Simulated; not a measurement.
CaCuSb (P6_3/mmc)

These are results of DFT r2SCAN, scalar-relativistic, plane waves, PAW, not measurements.

Settings: cutoff 500 eV, Γ-centred mesh 9×9×6 on the computed 6-atom cell, Gaussian smearing of 0.10 eV; no spin polarisation.

The structure is relaxed at this level of theory with its symmetry kept. Whether it is the stable form of this composition wasn't checked.

```yaml
crystal:
  lattice:
    - [4.43200, 0.00000, 0.00000]
    - [-2.21600, 3.83823, 0.00000]
    - [0.00000, 0.00000, 8.24032]
  atoms:
    - { symbol: Ca, position: [0.00000, 0.00000, 0.00000] }
    - { symbol: Ca, position: [0.00000, 0.00000, 0.50000] }
    - { symbol: Cu, position: [0.33333, 0.66667, 0.25000] }
    - { symbol: Cu, position: [0.66667, 0.33333, 0.75000] }
    - { symbol: Sb, position: [0.33333, 0.66667, 0.75000] }
    - { symbol: Sb, position: [0.66667, 0.33333, 0.25000] }
```

(1) Formation energy from the elements' standard states (uncorrected)?

(2) Generalised Kohn–Sham band gap?

(3) Density of states at the Fermi level?

(4) Bulk modulus?

(5) Its pressure derivative?

(6) Bader charges (e)?

Spin-orbit coupling is left out, which matters for the bands of heavy elements.

Answers

(1) -0.791 eV/atom.

(2) zero, with almost no states at the Fermi level.

(3) 0.01 states/eV per cell (so small that it hangs on the mesh: a semimetal, or crossings between mesh points).

(4) 53 GPa.

(5) 3.6.

(6) Ca (2 in the cell) 1.43, Cu (2 in the cell) -0.27, Sb (2 in the cell) -1.16.

Time and hardware: 9 of the runs behind this took 7.2 s to 1.7 min of wall time each (median 66 s), on one thread (processor not recorded). Among them: r2SCAN fixed-volume relaxation (4 runs), 64 to 77 s each; r2SCAN cell relaxation, 77 s; r2SCAN single point, 1.7 min. Each time covers all that its run computed. The program was a development build.
